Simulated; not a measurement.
Al on a Si site in Si

Computed with DFT LDA, scalar-relativistic, plane waves, PAW. Settings: 420 eV cutoff, 3×3×3 k-mesh, Gaussian smearing of 0.02 eV, collinear spin in charge 0 alone.

Host crystal, relaxed:

```
Si
1.0
     0.00000    2.70097    2.70097
     2.70097    0.00000    2.70097
     2.70097    2.70097    0.00000
Si
2
Direct
  0.75000 0.75000 0.75000
  0.50000 0.50000 0.50000
```

Supercell of 32 atoms, rows in host cell vectors: 1 1 -3; -3 1 1; 1 1 1. Atoms relax at the host's cell from a start displaced at random by 0.06 Å near the defect, so other minima may exist. The cell is small, so energies carry finite-size errors of tenths of an eV. The host's Kohn–Sham gap is 0.44 eV. Charged cells are corrected for image charges with the computed static dielectric tensor (mean 13.3) and aligned with the host's potential at far atoms (alignment terms reach 0.02 eV; the program doubts the alignment in some charges, where it is up to 0.02 eV). No band-filling term is added, and the Fermi level counts from the host's valence band top.

Starting moments were lost in some runs.

Defect: Al on a Si site at (0.750, 0.750, 0.750) of the host cell.

(1) Does the neutral defect carry a moment, and how do its surroundings relax?

(2) Charges 0, -1 were computed. Which is stable where in the gap?

Results:

(1) It adds no moment. The nearest neighbours before are 4 Si at 2.34 Å; after relaxation the atoms near the site are 4 Si at 2.40 Å; the largest move is 0.06 Å.

(2) Among the charges computed the stable one is 0 at the valence band top, changing to -1 at 0.18 eV. In charge 0 the cell has partly filled bands: a level of the defect may be part filled, the carrier may sit in the host's bands, or levels may cross between the k points, so transitions that involve it are doubtful. Levels between neighbouring charges: (0/-1) 0.18 eV.

Cost: 3 runs of about 26 core-minutes in all, on Intel Xeon Processor @ 2.10GHz (Emerald Rapids) (shared hosts).